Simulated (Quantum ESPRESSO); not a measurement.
Input of a Quantum ESPRESSO 7.5 run:

File pw.in:

```
&CONTROL
  calculation = 'scf'
  prefix = 'pwscf'
  outdir = './tmp'
  pseudo_dir = './pseudo'
  tprnfor = .true.
  tstress = .true.
  disk_io = 'nowf'
/
&SYSTEM
  ibrav = 0
  nat = 2
  ntyp = 2
  ecutwfc = 60
  ecutrho = 440
  nbnd = 30
  occupations = 'smearing'
  smearing = 'fd'
  degauss = 0.00367493
  nspin = 2
  starting_magnetization(1) = 0
  starting_magnetization(2) = 0.3947
/
&ELECTRONS
  conv_thr = 4d-10
  electron_maxstep = 120
  mixing_beta = 0.3
/
ATOMIC_SPECIES
Au   196.9666 Au_ONCV_PBE-1.0.oncvpsp.upf
Tb   158.9254 Tb.paw.z_19.atompaw.wentzcovitch.v1.2.upf
CELL_PARAMETERS angstrom
   3.5760000000    0.0000000000    0.0000000000
   0.0000000000    3.5760000000    0.0000000000
   0.0000000000    0.0000000000    3.5760000000
ATOMIC_POSITIONS crystal
Au     0.0000000000    0.0000000000    0.0000000000
Tb     0.5000000000    0.5000000000    0.5000000000
K_POINTS automatic
8 8 8 0 0 0
```

Potentials or basis: SSSP 1.3 efficiency PBE.

Command:

```sh
$ OMP_NUM_THREADS=1 pw.x -in pw.in > pw.out
```

Question: Predict the band gap on the k mesh.

Answer: None (metal or under the smearing width).

Question: What does it give for the site moments?

Answer: Au -0.01; Tb +5.82 μB.

Question: Predict the pressure.

Answer: 3.1 GPa.

Caveat: the magnetic or orbital state may not be the lowest; without U or exact exchange the f levels are misplaced, which can close gaps and shift moments and volumes. The state reached can hang on the start; a lower one may exist.

Cost: the PBE single point behind this (2 atoms in its input) took 11 min (wall time) on one thread of Arm Neoverse N1. The host was shared with other jobs, which can slow a run.
